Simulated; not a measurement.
## Response of YZn to small distortions

```
CELL_PARAMETERS angstrom
0.00000 2.96299 2.96299
2.96299 0.00000 2.96299
2.96299 2.96299 0.00000
ATOMIC_POSITIONS crystal
Y 0.00000 0.00000 0.00000
Zn 0.50000 0.50000 0.50000
```

Atom numbers follow the list: Y1, Zn2.

Conventional cell: a = 5.926 Å, b = 5.926 Å, c = 5.926 Å, α = 90.00°, β = 90.00°, γ = 90.00°. Around Y (atom 1) lie 6 Zn at 2.96 Å. Zn (atom 2) is surrounded by 6 Y at 2.96 Å.

The cell is the one relaxed in the Materials Project (mp-179), not relaxed further here; entries there can be hypothetical.

Spin polarisation is left out, and whether a magnetic state lies lower isn't shown here.

Computed with DFT, r2SCAN, all-electron LAPW, scalar-relativistic.

Numerical set-up: a Γ-centred 11×11×11 k mesh, Fermi–Dirac smearing of 0.05 eV, basis error target 0.5 meV/atom, no spin polarisation.

The unchanged cell is at -0.80 GPa, so energy changes include a term −P ΔV where the volume moves.

In a metal, stresses and small energies carry noise from the k mesh.

x, y and z are the Cartesian axes of the cell as listed; fractional coordinates follow a strain, and an engineering shear is twice the off-diagonal strain component.

Q: With this change (equal xy, yz and zx engineering shear strains of -3 %), what becomes of the energy and stress?

A: Energy change under 1 meV/atom; stress change (xx, yy, zz, yz, xz, xy) 0.01, 0.01, 0.01, -0.08, -0.08, -0.08 GPa, compression positive.

Q: With this change (x and y strained by -1 %, z held), what becomes of the energy and stress?

A: Energy change under 1 meV/atom; stress change (xx, yy, zz, yz, xz, xy) 1.60, 1.60, 0.16, 0.00, 0.00, 0.00 GPa, compression positive.

With atom 2 (Zn) moved by (0.1155, 0.1155, 0.1155) Å: energy change +31 meV/atom; stress change (xx, yy, zz, yz, xz, xy) 0.45, 0.45, 0.45, -0.27, -0.27, -0.27 GPa, compression positive; change of the force on Zn2 (-0.351, -0.351, -0.351) eV/Å.

Q: What force constant does this one finite step give for Zn2 along its displacement (all its periodic images move with it)?

A: k = −ΔF·u/|u|² = 3.04 eV/Å², so the force pulls the atom back.

Timing: 4 timed runs behind this (inputs of 2 atoms) needed 17 to 61 s of wall time each, on one thread (processor not recorded). Launch command of the longest: `dft run input.yaml --threads 1 --pin off --max-ram 2048MiB --backend cpu --events-out ev --progress --plain --runs-dir out`. The program was a development build.
